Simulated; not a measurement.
ZrH: how the free axis answers a strain

ZrH, P4_2/mmc, a = 3.190 Å, c = 4.991 Å. The structure is a COD entry; whether it is the stable form wasn't checked. The program: PBEsol, PAW, 420 eV, Γ-centred 16×16×10 mesh on 4 atoms, Gaussian smearing 0.10 eV; no spin polarisation. Series: biaxial strain in the a-b plane, c and atoms relaxed; x is the strain in per cent. y is the change of c in per cent of 4.991 Å.

```tsv
x (%)	y (%)
-3.0	3.01
-2.0	2.02
-1.0	1.03
0.0	0.00
1.0	-1.01
2.0	-2.11
3.0	?
```

Problem. Fit y = c1 x + c2 x² to the other rows, say what c1 measures, and predict the missing y.

Solution. Least squares on the rows shown. y = −1.031 x − 0.009382 x². With no stress along c, c1 = −2C13/C33 = -1.031. At x = 3.0 the fit asked for gives -3.18 %. The run gave -3.28 %, so the fit is 0.10 % too high, 1.6 % of the span of the series, against an rms of 0.02 % on the fitted rows. The row lies outside the fitted range. With a term in x³ added, a fit to the same known rows predicts -3.20 %, which recovers part of the miss; the known rows don't hold the rest.

Wall-clock times with 4 atoms in the input, where recorded: PBEsol single point, 11 s on one thread of Arm Neoverse V1; PBEsol cell relaxation (6 runs), 40 to 55 s each on one thread of Arm Neoverse V2. The times give a sense of scale, and aren't a controlled comparison. The hosts were shared, so the times are rough. The program was a development build.
